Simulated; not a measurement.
Notes on Ba₂HN

```xyz
4
Lattice="4.0307 0.0000 0.0000 -2.0153 3.4907 0.0000 0.0000 -2.3271 6.8389" Properties=species:S:1:pos:R:3 pbc="T T T"
N     2.0153   -1.1636    3.4195
Ba    0.0000    0.0000    4.9248
Ba    2.0153    1.1636    1.9141
H     0.0000    0.0000    0.0000
```

Method: PBE, no spin polarisation; PAW, plane waves to 420 eV, 8×8×8 Γ-centred mesh, fermi-dirac occupations (width 0.1 eV), atoms fixed.

Which atom feels the largest force, and which way?

The largest is on Ba2 (and as large on other atoms): 0.09 eV/Å, components (0.00, 0.00, -0.09). It makes 57° with the line to a nearest neighbour, N1 at 2.77 Å.

Describe some of the short contacts.

N–Ba at 2.77 Å: least valence density 0.24 e/Å³ and ELF 0.16 there, a closed-shell (ionic or weak) contact. Ba–H at 3.01 Å: least valence density 0.09 e/Å³ and ELF 0.13 there, a closed-shell (ionic or weak) contact. These are pseudo-fields; inside the PAW spheres they differ from the all-electron ones.

Which element gives electrons and which takes them?

Bader charges in e: Ba +1.25, H -0.75, N -1.76. In the mean Ba gives up most and N takes most.

What is the formation energy?

-0.51 eV an atom against the elements' usual phases (free molecules for gases, crystals otherwise, with no correction for O₂ or N₂), so it is bound against them; other compounds may still compete. Relaxing would lower it.

Is the cell too large or too small?

The pressure is 0.0 GPa (compression positive), so with the atoms held at these fractions the cell is close to zero pressure.

What is the band gap?

The gap is 1.08 eV, indirect (the least direct gap found is 1.38 eV). A semilocal functional usually gives too small a gap.

Origin: a database entry at a rescaled volume.

The run behind this (4 atoms in its input) took 30 s on one thread (processor not recorded). The program was a development build.
